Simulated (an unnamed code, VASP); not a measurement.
Two plane-wave programs on CdTe

INCAR

```
PREC = Accurate
ENCUT = 520
EDIFF = 1E-6
ISMEAR = 0
SIGMA = 0.01
LREAL = F
LASPH = T
NELM = 150
ALGO = Normal
ISIF = 2
LWAVE = F
LCHARG = F
LNONCOLLINEAR = T
MAGMOM = 0 0 0 0 0 0
LORBIT = 11
LSORBIT = T
GGA_COMPAT = F
LORBMOM = T
GGA = PE
IVDW = 12
NBANDS = 30
```

KPOINTS

```
regular mesh
0
Gamma
  7 7 7
```

File POSCAR:

```
CdTe
1.0
    0.0000000000      3.2050000000      3.2050000000
    3.2050000000      0.0000000000      3.2050000000
    3.2050000000      3.2050000000      0.0000000000
Te Cd
1 1
Direct
    0.7613310000      0.7441190000      0.7491890000
    0.0136060000      0.0004060000     -0.0031540000
```

The input input.yaml:

```yaml
crystal:
  lattice:
    - [0.0, 3.205, 3.205]
    - [3.205, 0.0, 3.205]
    - [3.205, 3.205, 0.0]
  atoms:
    - { symbol: Te, position: [0.761331, 0.744119, 0.749189] }
    - { symbol: Cd, position: [0.013606, 0.000406, -0.003154] }
hamiltonian:
  xc: pbe
  pseudopotentials: { kind: paw_fr }
  dispersion: d3bj
magnetization:
  noncollinear: true
  spin_orbit: true
kpoints:
  mp_grid: { grid: [7, 7, 7] }
scf:
  occupations: { method: fixed }
output:
  forces: true
  stress: true
  eigenvalues: true
  write_density: true
  write_potential: true
  elf: true
  volumetric_format: npy
```

Change from the starting cell: atoms moved at random, drawn with an rms of 0.05 Å.

Alike in both runs: functional PBE; dispersion D3(BJ); k mesh 7 × 7 × 7; non-collinear spin, spin-orbit coupling.

|  | VASP | unnamed code |
| --- | --- | --- |
| version | VASP 6.6.1 | unnamed code |
| potentials or method | VASP PAW PBE potentials, release 64 (Te, Cd) | unnamed-code PAW |
| plane-wave cutoff (eV) | 520 | 420 |
| occupations | gaussian, width 0.01 eV | fixed |
| valence electrons in the cell | 18 | 36 |
| task | single point | electrostatic potential |

The unnamed code gave:

- gap on the k mesh at the Fermi level (eV): 0.59
- least direct gap on the mesh (eV): 0.59
- pressure (GPa): 2.3
- largest component of the traceless stress (GPa): 0.52
- rms of the force components (eV/Å): 0.091
- net moment per atom (μB): 0.00
- dispersion energy (meV/atom): -355.4

Problem. What did VASP give for the same quantities?

Solution. gap on the k mesh at the Fermi level (eV): 0.59; least direct gap on the mesh (eV): 0.59; pressure (GPa): 2.4; largest component of the traceless stress (GPa): 0.53; rms of the force components (eV/Å): 0.092; net moment per atom (μB): 0.00; dispersion energy (meV/atom): -355.3.

Atom by atom the forces differ by 0.002 eV/Å (rms over components). The two sets of potentials don't hold the same shells in valence.

Caveats: odd divisions of the mesh miss points on the zone boundary, where band edges often lie, so the gap on the mesh can be too wide (unnamed code).

Time and hardware:

- unnamed code: 142 s of wall time on 1 thread of an Arm Neoverse V2, started by `dft run input.yaml --threads 1 --pin off --max-ram 2560MiB --backend cpu --events-out ev --progress --plain --runs-dir out`.

Each time is that of a single run on a shared host, so it is rough. A time includes anything else that the run computed. The unnamed code was a development build. These times show the scale of the cost.
